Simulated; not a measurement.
LiIn (Fd-3m)

All numbers below come from an electronic-structure code, DFT r2SCAN, scalar-relativistic, plane waves, PAW.

Settings: cutoff 500 eV, Γ-centred mesh 12×12×12 on the computed 4-atom cell, Gaussian smearing of 0.10 eV; no spin polarisation.

The structure is relaxed at this level of theory with its symmetry kept. Whether it is the stable form of this composition wasn't checked.

The structure is cubic, space group Fd-3m (No. 227). The conventional cell has a = 6.828 Å, b = 6.828 Å, c = 6.828 Å, α = 90.00°, β = 90.00°, γ = 90.00°. Li (site symmetry -43m) is surrounded by 4 In at 2.96 Å and 4 Li at 2.96 Å. In (site symmetry -43m) is surrounded by 4 In at 2.96 Å and 4 Li at 2.96 Å.

* Volume per atom: 19.89 Å³
* Formation energy from the elements' standard states (uncorrected): -0.357 eV/atom
* Generalised Kohn–Sham band gap: none (metal)
* Density of states at the Fermi level: 0.47 states/eV per cell
* Löwdin character within 0.5 eV of the Fermi level: In 5p 40 %, In 5s 32 %, Li 2s 20 %, unprojected 8 %
* Bulk modulus: 39 GPa
* Its pressure derivative: 5.0
* Bader charges (e): Li (2 in the cell) 0.87, In (2 in the cell) -0.87

Cost: 11 of the runs behind this took 5.8 to 85 s of wall time each (median 18 s), on one thread of Arm Neoverse V1 (where recorded). Among them: r2SCAN single point (8 runs), 15 to 85 s each; r2SCAN cell relaxation, 63 s. The times give a sense of scale, and aren't a controlled comparison. Some hosts were shared with other jobs. The program was a development build.
